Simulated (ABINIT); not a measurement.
InP:

```
In P
1.0
     4.16811    0.00000    0.00000
    -2.08406    3.60969    0.00000
     0.00000    0.00000    6.83999
In P
2 2
Cartesian
  0.0000 2.4065 0.0013
  2.0841 1.2032 3.4213
  0.0000 2.4065 2.5637
  2.0841 1.2032 5.9837
```

Measurements of this composition are mostly on another form, of space group No. 216.

Base run:

```yaml
Program: ABINIT 10.8.3 (patched build)
Functional: rPW86PBE
Potentials_or_basis: JTH PAW PBE v2.0
Cutoff: 544 eV
k_mesh: 7 × 7 × 4
Occupations: fermi-dirac, width 0.05 eV
Spin: no spin polarisation
```

Its results: band gap on the k mesh 0.54 eV, direct.

Question: After a change of settings the same cell gave: band gap on the k mesh 0.74 eV, direct. Which change was it?
A. functional from rPW86PBE to revPBE
B. functional from rPW86PBE to PBEsol; k mesh from 7 × 7 × 4 to 9 × 9 × 5
C. functional from rPW86PBE to BLYP
D. functional from rPW86PBE to PBEsol; k mesh from 7 × 7 × 4 to 6 × 6 × 3

Answer: A.

Caveats: spin-orbit coupling is left out, which moves the levels of the heavy elements.

Runs at the PBE level aren't shown here.

Time and hardware: 7 timed runs behind this (inputs of 4 atoms) took 42 s to 3.3 min of wall time each (median 2.8 min), on one thread of Arm Neoverse V1. For example: PBEsol single point (2 runs), 42 to 92 s each; revPBE band structure, 3.3 min. Each time covers all that its run computed. The hosts were shared, so the times are rough.
